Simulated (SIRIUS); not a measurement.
# NbC (Niobocarbide) (Fm-3m) in SIRIUS: convergence with gk cutoff, part 3 of 3

SIRIUS 7.12.0. Earlier steps stand in the parts before.

## Step 6: With gk cutoff 4.04 1/bohr

sirius.json reads:

```json
{
  "control": {
    "processing_unit": "cpu",
    "std_evp_solver_name": "lapack",
    "gen_evp_solver_name": "lapack",
    "verbosity": 2,
    "print_forces": true,
    "ortho_rf": true,
    "use_second_variation": true,
    "rmt_max": 3.0,
    "num_bands_to_print": 18,
    "save_wf": true
  },
  "parameters": {
    "electronic_structure_method": "full_potential_lapwlo",
    "xc_functionals": ["XC_LDA_X", "XC_LDA_C_PW"],
    "core_relativity": "dirac",
    "valence_relativity": "iora",
    "num_fv_states": 18,
    "smearing": "fermi_dirac",
    "smearing_width": 0.0018374661,
    "pw_cutoff": 21,
    "gk_cutoff": 4.04,
    "lmax_apw": 12,
    "lmax_rho": 8,
    "lmax_pot": 8,
    "num_mag_dims": 0,
    "auto_rmt": 0,
    "ngridk": [10, 10, 10],
    "shiftk": [0, 0, 0],
    "num_dft_iter": 80,
    "energy_tol": 1e-07,
    "density_tol": 1e-05,
    "use_symmetry": true
  },
  "settings": {"tol_ne": 1e-10},
  "iterative_solver": {"type": "exact"},
  "mixer": {"type": "anderson", "beta": 0.5, "max_history": 8},
  "unit_cell": {
    "lattice_vectors": [[0.0, 4.2226875118, 4.2226875118], [4.2226875118, 0.0, 4.2226875118], [4.2226875118, 4.2226875118, 0.0]],
    "atom_types": ["C", "Nb"],
    "atom_files": {"C": "C.json", "Nb": "Nb.json"},
    "atoms": {"C": [[0.5, 0.5, 0.5]], "Nb": [[0.0, 0.0, 0.0]]}
  }
}
```

C.json reads:

```json
{
  "name": "carbon",
  "symbol": "C",
  "number": 6,
  "mass": 12.0107,
  "rmin": 1e-06,
  "rmt": 1.6,
  "nrmt": 800,
  "rinf": 14.98,
  "core": "1s",
  "valence": [
    {"basis": [{"enu": 0.26, "dme": 0, "n": 0, "auto": 0}, {"enu": 0.26, "dme": 1, "n": 0, "auto": 0}]},
    {"l": 0, "n": 1, "basis": [{"enu": 0.259, "dme": 0, "n": 0, "auto": 0}]},
    {"l": 1, "n": 2, "basis": [{"enu": 0.36, "dme": 0, "n": 0, "auto": 0}]},
    {"l": 2, "n": 3, "basis": [{"enu": 0.36, "dme": 0, "n": 0, "auto": 0}]},
    {"l": 3, "n": 4, "basis": [{"enu": 0.36, "dme": 0, "n": 0, "auto": 0}]}
  ],
  "lo": [
    {"l": 0, "basis": [{"enu": 0.259, "dme": 0, "n": 0, "auto": 0}, {"enu": 0.259, "dme": 1, "n": 0, "auto": 0}]},
    {"l": 0, "basis": [{"enu": 0.259, "dme": 1, "n": 0, "auto": 0}, {"enu": 0.259, "dme": 2, "n": 0, "auto": 0}]},
    {
      "l": 0,
      "basis": [{"enu": 0.259, "dme": 0, "n": 0, "auto": 0}, {"enu": 4.9465, "dme": 0, "n": 0, "auto": 0}]
    },
    {"l": 1, "basis": [{"enu": 0.36, "dme": 0, "n": 0, "auto": 0}, {"enu": 0.36, "dme": 1, "n": 0, "auto": 0}]},
    {"l": 1, "basis": [{"enu": 0.36, "dme": 1, "n": 0, "auto": 0}, {"enu": 0.36, "dme": 2, "n": 0, "auto": 0}]},
    {"l": 1, "basis": [{"enu": 0.36, "dme": 0, "n": 0, "auto": 0}, {"enu": 5.7506, "dme": 0, "n": 0, "auto": 0}]},
    {"l": 2, "basis": [{"enu": 0.36, "dme": 0, "n": 0, "auto": 0}, {"enu": 0.36, "dme": 1, "n": 0, "auto": 0}]},
    {"l": 2, "basis": [{"enu": 0.36, "dme": 1, "n": 0, "auto": 0}, {"enu": 0.36, "dme": 2, "n": 0, "auto": 0}]},
    {"l": 2, "basis": [{"enu": 0.36, "dme": 0, "n": 0, "auto": 0}, {"enu": 6.4538, "dme": 0, "n": 0, "auto": 0}]},
    {"l": 3, "basis": [{"enu": 0.36, "dme": 0, "n": 0, "auto": 0}, {"enu": 0.36, "dme": 1, "n": 0, "auto": 0}]}
  ],
  "free_atom": [... radial grid and density of the free atom, the start of the SCF ...]
}
```

Nb.json reads:

```json
{
  "name": "niobium",
  "symbol": "Nb",
  "number": 41,
  "mass": 92.90638,
  "rmin": 1e-06,
  "rmt": 2.54,
  "nrmt": 800,
  "rinf": 17.91,
  "core": "1s2s2p3s3p3d",
  "valence": [
    {"basis": [{"enu": 0.26, "dme": 0, "n": 0, "auto": 0}, {"enu": 0.26, "dme": 1, "n": 0, "auto": 0}]},
    {"l": 0, "n": 1, "basis": [{"enu": 0.36, "dme": 0, "n": 0, "auto": 0}]},
    {"l": 1, "n": 2, "basis": [{"enu": 0.36, "dme": 0, "n": 0, "auto": 0}]},
    {"l": 2, "n": 3, "basis": [{"enu": 0.36, "dme": 0, "n": 0, "auto": 0}]},
    {"l": 3, "n": 4, "basis": [{"enu": 0.36, "dme": 0, "n": 0, "auto": 0}]}
  ],
  "lo": [
    {"l": 0, "basis": [{"enu": 0.36, "dme": 0, "n": 0, "auto": 0}, {"enu": 0.36, "dme": 1, "n": 0, "auto": 0}]},
    {
      "l": 0,
      "basis": [{"enu": -1.6646, "dme": 0, "n": 4, "auto": 1}, {"enu": -1.6646, "dme": 1, "n": 4, "auto": 1}]
    },
    {
      "l": 0,
      "basis": [{"enu": -1.6646, "dme": 1, "n": 4, "auto": 1}, {"enu": 0.36, "dme": 0, "n": 0, "auto": 0}]
    },
    {"l": 0, "basis": [{"enu": 0.36, "dme": 0, "n": 0, "auto": 0}, {"enu": 2.84, "dme": 0, "n": 0, "auto": 0}]},
    {"l": 1, "basis": [{"enu": 0.36, "dme": 0, "n": 0, "auto": 0}, {"enu": 0.36, "dme": 1, "n": 0, "auto": 0}]},
    {
      "l": 1,
      "basis": [{"enu": -0.7922, "dme": 0, "n": 4, "auto": 1}, {"enu": -0.7922, "dme": 1, "n": 4, "auto": 1}]
    },
    {
      "l": 1,
      "basis": [{"enu": -0.7922, "dme": 1, "n": 4, "auto": 1}, {"enu": 0.36, "dme": 0, "n": 0, "auto": 0}]
    },
    {"l": 1, "basis": [{"enu": 0.36, "dme": 0, "n": 0, "auto": 0}, {"enu": 3.212, "dme": 0, "n": 0, "auto": 0}]},
    {"l": 2, "basis": [{"enu": 0.36, "dme": 0, "n": 0, "auto": 0}, {"enu": 0.36, "dme": 1, "n": 0, "auto": 0}]},
    {"l": 2, "basis": [{"enu": 0.36, "dme": 1, "n": 0, "auto": 0}, {"enu": 0.36, "dme": 2, "n": 0, "auto": 0}]},
    {"l": 2, "basis": [{"enu": 0.36, "dme": 0, "n": 0, "auto": 0}, {"enu": 2.778, "dme": 0, "n": 0, "auto": 0}]},
    {"l": 3, "basis": [{"enu": 0.36, "dme": 0, "n": 0, "auto": 0}, {"enu": 0.36, "dme": 1, "n": 0, "auto": 0}]},
    {"l": 3, "basis": [{"enu": 0.36, "dme": 0, "n": 0, "auto": 0}, {"enu": 3.057, "dme": 0, "n": 0, "auto": 0}]}
  ],
  "free_atom": [... radial grid and density of the free atom, the start of the SCF ...]
}
```

sirius_start.json reads:

```json
{
  "control": {
    "processing_unit": "cpu",
    "std_evp_solver_name": "lapack",
    "gen_evp_solver_name": "lapack",
    "verbosity": 1,
    "print_forces": false,
    "ortho_rf": true,
    "use_second_variation": true,
    "rmt_max": 3.0,
    "num_bands_to_print": 18,
    "save_wf": false
  },
  "parameters": {
    "electronic_structure_method": "full_potential_lapwlo",
    "xc_functionals": ["XC_LDA_X", "XC_LDA_C_PW"],
    "core_relativity": "dirac",
    "valence_relativity": "iora",
    "num_fv_states": 18,
    "smearing": "fermi_dirac",
    "smearing_width": 0.0055123983,
    "pw_cutoff": 21,
    "gk_cutoff": 3.23,
    "lmax_apw": 12,
    "lmax_rho": 8,
    "lmax_pot": 8,
    "num_mag_dims": 0,
    "auto_rmt": 0,
    "ngridk": [4, 4, 4],
    "shiftk": [0, 0, 0],
    "num_dft_iter": 30,
    "energy_tol": 0.01,
    "density_tol": 0.05,
    "use_symmetry": true
  },
  "settings": {"tol_ne": 1e-10},
  "iterative_solver": {"type": "exact"},
  "mixer": {"type": "anderson", "beta": 0.5, "max_history": 8},
  "unit_cell": {
    "lattice_vectors": [[0.0, 4.2226875118, 4.2226875118], [4.2226875118, 0.0, 4.2226875118], [4.2226875118, 4.2226875118, 0.0]],
    "atom_types": ["C", "Nb"],
    "atom_files": {"C": "C.json", "Nb": "Nb.json"},
    "atoms": {"C": [[0.5, 0.5, 0.5]], "Nb": [[0.0, 0.0, 0.0]]}
  }
}
```

Potentials or basis: all-electron FP-LAPW, apw+lo standard.

Run with:

```console
OMP_NUM_THREADS=1 sirius.scf --input=sirius_start.json --output=start.json
OMP_NUM_THREADS=1 sirius.scf --input=sirius.json --output=output.json --task=1
```

It took 54 s on 1 thread of Arm Neoverse V1, shared host; peak memory 0.48 GiB.

Results:

```
Free energy                                       : -104881.0035 eV
Band gap on the k mesh                            : none (metal or under the smearing width)
All electrons inside the program's atomic spheres : Nb 39.31; C 4.73 (radii C 1.6, Nb 2.54 bohr)
```

## Step 7: With gk cutoff 4.46 1/bohr

sirius.json: that of step 6 with these lines changed.

```diff
@@ -21,5 +21,5 @@
     "smearing_width": 0.0018374661,
-    "pw_cutoff": 21,
-    "gk_cutoff": 4.04,
-    "lmax_apw": 12,
+    "pw_cutoff": 23,
+    "gk_cutoff": 4.46,
+    "lmax_apw": 13,
     "lmax_rho": 8,
```

C.json reads:

```json
{
  "name": "carbon",
  "symbol": "C",
  "number": 6,
  "mass": 12.0107,
  "rmin": 1e-06,
  "rmt": 1.6,
  "nrmt": 800,
  "rinf": 14.98,
  "core": "1s",
  "valence": [
    {"basis": [{"enu": 0.27, "dme": 0, "n": 0, "auto": 0}, {"enu": 0.27, "dme": 1, "n": 0, "auto": 0}]},
    {"l": 0, "n": 1, "basis": [{"enu": 0.269, "dme": 0, "n": 0, "auto": 0}]},
    {"l": 1, "n": 2, "basis": [{"enu": 0.37, "dme": 0, "n": 0, "auto": 0}]},
    {"l": 2, "n": 3, "basis": [{"enu": 0.37, "dme": 0, "n": 0, "auto": 0}]},
    {"l": 3, "n": 4, "basis": [{"enu": 0.37, "dme": 0, "n": 0, "auto": 0}]}
  ],
  "lo": [
    {"l": 0, "basis": [{"enu": 0.269, "dme": 0, "n": 0, "auto": 0}, {"enu": 0.269, "dme": 1, "n": 0, "auto": 0}]},
    {"l": 0, "basis": [{"enu": 0.269, "dme": 1, "n": 0, "auto": 0}, {"enu": 0.269, "dme": 2, "n": 0, "auto": 0}]},
    {
      "l": 0,
      "basis": [{"enu": 0.269, "dme": 0, "n": 0, "auto": 0}, {"enu": 4.9565, "dme": 0, "n": 0, "auto": 0}]
    },
    {"l": 1, "basis": [{"enu": 0.37, "dme": 0, "n": 0, "auto": 0}, {"enu": 0.37, "dme": 1, "n": 0, "auto": 0}]},
    {"l": 1, "basis": [{"enu": 0.37, "dme": 1, "n": 0, "auto": 0}, {"enu": 0.37, "dme": 2, "n": 0, "auto": 0}]},
    {"l": 1, "basis": [{"enu": 0.37, "dme": 0, "n": 0, "auto": 0}, {"enu": 5.7606, "dme": 0, "n": 0, "auto": 0}]},
    {"l": 2, "basis": [{"enu": 0.37, "dme": 0, "n": 0, "auto": 0}, {"enu": 0.37, "dme": 1, "n": 0, "auto": 0}]},
    {"l": 2, "basis": [{"enu": 0.37, "dme": 1, "n": 0, "auto": 0}, {"enu": 0.37, "dme": 2, "n": 0, "auto": 0}]},
    {"l": 2, "basis": [{"enu": 0.37, "dme": 0, "n": 0, "auto": 0}, {"enu": 6.4638, "dme": 0, "n": 0, "auto": 0}]},
    {"l": 3, "basis": [{"enu": 0.37, "dme": 0, "n": 0, "auto": 0}, {"enu": 0.37, "dme": 1, "n": 0, "auto": 0}]}
  ],
  "free_atom": [... radial grid and density of the free atom, the start of the SCF ...]
}
```

Nb.json reads:

```json
{
  "name": "niobium",
  "symbol": "Nb",
  "number": 41,
  "mass": 92.90638,
  "rmin": 1e-06,
  "rmt": 2.54,
  "nrmt": 800,
  "rinf": 17.91,
  "core": "1s2s2p3s3p3d",
  "valence": [
    {"basis": [{"enu": 0.27, "dme": 0, "n": 0, "auto": 0}, {"enu": 0.27, "dme": 1, "n": 0, "auto": 0}]},
    {"l": 0, "n": 1, "basis": [{"enu": 0.37, "dme": 0, "n": 0, "auto": 0}]},
    {"l": 1, "n": 2, "basis": [{"enu": 0.37, "dme": 0, "n": 0, "auto": 0}]},
    {"l": 2, "n": 3, "basis": [{"enu": 0.37, "dme": 0, "n": 0, "auto": 0}]},
    {"l": 3, "n": 4, "basis": [{"enu": 0.37, "dme": 0, "n": 0, "auto": 0}]}
  ],
  "lo": [
    {"l": 0, "basis": [{"enu": 0.37, "dme": 0, "n": 0, "auto": 0}, {"enu": 0.37, "dme": 1, "n": 0, "auto": 0}]},
    {
      "l": 0,
      "basis": [{"enu": -1.6546, "dme": 0, "n": 4, "auto": 1}, {"enu": -1.6546, "dme": 1, "n": 4, "auto": 1}]
    },
    {
      "l": 0,
      "basis": [{"enu": -1.6546, "dme": 1, "n": 4, "auto": 1}, {"enu": 0.37, "dme": 0, "n": 0, "auto": 0}]
    },
    {"l": 0, "basis": [{"enu": 0.37, "dme": 0, "n": 0, "auto": 0}, {"enu": 2.85, "dme": 0, "n": 0, "auto": 0}]},
    {"l": 1, "basis": [{"enu": 0.37, "dme": 0, "n": 0, "auto": 0}, {"enu": 0.37, "dme": 1, "n": 0, "auto": 0}]},
    {
      "l": 1,
      "basis": [{"enu": -0.7822, "dme": 0, "n": 4, "auto": 1}, {"enu": -0.7822, "dme": 1, "n": 4, "auto": 1}]
    },
    {
      "l": 1,
      "basis": [{"enu": -0.7822, "dme": 1, "n": 4, "auto": 1}, {"enu": 0.37, "dme": 0, "n": 0, "auto": 0}]
    },
    {"l": 1, "basis": [{"enu": 0.37, "dme": 0, "n": 0, "auto": 0}, {"enu": 3.222, "dme": 0, "n": 0, "auto": 0}]},
    {"l": 2, "basis": [{"enu": 0.37, "dme": 0, "n": 0, "auto": 0}, {"enu": 0.37, "dme": 1, "n": 0, "auto": 0}]},
    {"l": 2, "basis": [{"enu": 0.37, "dme": 1, "n": 0, "auto": 0}, {"enu": 0.37, "dme": 2, "n": 0, "auto": 0}]},
    {"l": 2, "basis": [{"enu": 0.37, "dme": 0, "n": 0, "auto": 0}, {"enu": 2.788, "dme": 0, "n": 0, "auto": 0}]},
    {"l": 3, "basis": [{"enu": 0.37, "dme": 0, "n": 0, "auto": 0}, {"enu": 0.37, "dme": 1, "n": 0, "auto": 0}]},
    {"l": 3, "basis": [{"enu": 0.37, "dme": 0, "n": 0, "auto": 0}, {"enu": 3.067, "dme": 0, "n": 0, "auto": 0}]}
  ],
  "free_atom": [... radial grid and density of the free atom, the start of the SCF ...]
}
```

sirius_start.json: that of step 6 with these lines changed.

```diff
@@ -21,5 +21,5 @@
     "smearing_width": 0.0055123983,
-    "pw_cutoff": 21,
-    "gk_cutoff": 3.23,
-    "lmax_apw": 12,
+    "pw_cutoff": 23,
+    "gk_cutoff": 3.4,
+    "lmax_apw": 13,
     "lmax_rho": 8,
```

Run with:

```console
OMP_NUM_THREADS=1 sirius.scf --input=sirius_start.json --output=start.json
OMP_NUM_THREADS=1 sirius.scf --input=sirius.json --output=output.json --task=1
```

It took 70 s on 1 thread of Arm Neoverse V1, shared host; peak memory 0.58 GiB.

Results (log left out):

```yaml
Free_energy: -104881.0151 eV
Band_gap_on_the_k_mesh: none (metal or under the smearing width)
All_electrons_inside_the_program's_atomic_spheres: Nb 39.31; C 4.73 (radii C 1.6, Nb 2.54 bohr)
```

## Step 8: With gk cutoff 4.89 1/bohr

sirius.json: that of step 7 with these lines changed.

```diff
@@ -21,5 +21,5 @@
     "smearing_width": 0.0018374661,
-    "pw_cutoff": 23,
-    "gk_cutoff": 4.46,
-    "lmax_apw": 13,
+    "pw_cutoff": 25,
+    "gk_cutoff": 4.89,
+    "lmax_apw": 14,
     "lmax_rho": 8,
```

C.json is that of step 7.

Nb.json is that of step 7.

sirius_start.json: that of step 7 with these lines changed.

```diff
@@ -21,5 +21,5 @@
     "smearing_width": 0.0055123983,
-    "pw_cutoff": 23,
+    "pw_cutoff": 25,
     "gk_cutoff": 3.4,
-    "lmax_apw": 13,
+    "lmax_apw": 14,
     "lmax_rho": 8,
```

Run with:

```console
OMP_NUM_THREADS=1 sirius.scf --input=sirius_start.json --output=start.json
OMP_NUM_THREADS=1 sirius.scf --input=sirius.json --output=output.json --task=1
```

Run time: 1.7 min. Hardware: 1 thread of Arm Neoverse V1, shared host; peak memory 0.72 GiB.

Results (log left out):

```yaml
Free_energy: -104881.0185 eV
Band_gap_on_the_k_mesh: none (metal or under the smearing width)
All_electrons_inside_the_program's_atomic_spheres: Nb 39.31; C 4.73 (radii C 1.6, Nb 2.54 bohr)
```

## Step 9: Summary

| gk cutoff | energy less the tightest run, at zero smearing (meV/atom) | SCF cycles | CPU time (s) | peak memory (GiB) |
| --- | --- | --- | --- | --- |
| 2.34 1/bohr | 1201.87 | 8 | 31 | 0.33 |
| 2.76 1/bohr | 410.69 | 7 | 31 | 0.34 |
| 3.19 1/bohr | 110.73 | 7 | 33 | 0.35 |
| 3.61 1/bohr | 28.37 | 7 | 41 | 0.4 |
| 4.04 1/bohr | 7.51 | 7 | 54 | 0.48 |
| 4.46 1/bohr | 1.71 | 6 | 70 | 0.58 |
| 4.89 1/bohr | 0.00 | 6 | 100 | 0.72 |

Not settled before the last step: the energy (to 1 meV/atom). The tightest run that finished is the yardstick and may itself not be fully converged.
